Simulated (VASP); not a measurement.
Here is a VASP 6.6.1 calculation.

INCAR

```
ALGO = Normal
EDIFF = 1E-7
ENCUT = 520
GGA = PE
ICORELEVEL = 1
ISIF = 2
ISMEAR = 0
LASPH = True
LCHARG = False
LREAL = False
LWAVE = False
NELM = 80
PREC = Accurate
SIGMA = 0.02
```

The input KPOINTS:

```
k-points
0
Gamma
  9 9 6
```

The input POSCAR:

```
MoP2
1.0
    1.5816962839     -5.5984783355      0.0000000000
    1.5816962839      5.5984783355      0.0000000000
    0.0000000000      0.0000000000      4.9944228700
Mo P
2 4
Direct
    0.0935250400      0.9064749600      0.9990660400
    0.9064749600      0.0935250400      0.4990660400
    0.7003533300      0.2996466700      0.6957075300
    0.2996466700      0.7003533300      0.1957075300
    0.4308797000      0.5691203000      0.8802274400
    0.5691203000      0.4308797000      0.3802274400
```

Potentials or basis: VASP PAW PBE potentials, release 64 (Mo_sv, P).

Run with:

```sh
$ cat potpaw_PBE.64/Mo_sv/POTCAR potpaw_PBE.64/P/POTCAR > POTCAR
$ mpirun -np 1 vasp_std > vasp.out
```

Q: Estimate the band gap on the k mesh.

A: None (metal or under the smearing width).

Q: What does it give for the pressure?

A: 1.3 GPa.

Q: What does it give for the largest force?

A: 0.290 eV/Å.

Core levels (eV, on the scale of the bands):
```csv
atom,levels
1 Mo,"1s -19805.2, 2s -2785.4, 2p -2488.4, 3s -462.6, 3p -365.3, 3d -207.1"
2 Mo,"1s -19805.2, 2s -2785.4, 2p -2488.4, 3s -462.6, 3p -365.3, 3d -207.1"
3 P,"1s -2068.1, 2s -158.1, 2p -108.6"
4 P,"1s -2068.1, 2s -158.1, 2p -108.6"
5 P,"1s -2068.4, 2s -158.5, 2p -108.9"
6 P,"1s -2068.4, 2s -158.5, 2p -108.9"
```

The VASP run behind this (6 atoms in its input) needed 4.9 min of wall time on one MPI rank of Intel Xeon Platinum 8375C (Ice Lake). The host was shared with other jobs, which can slow a run.
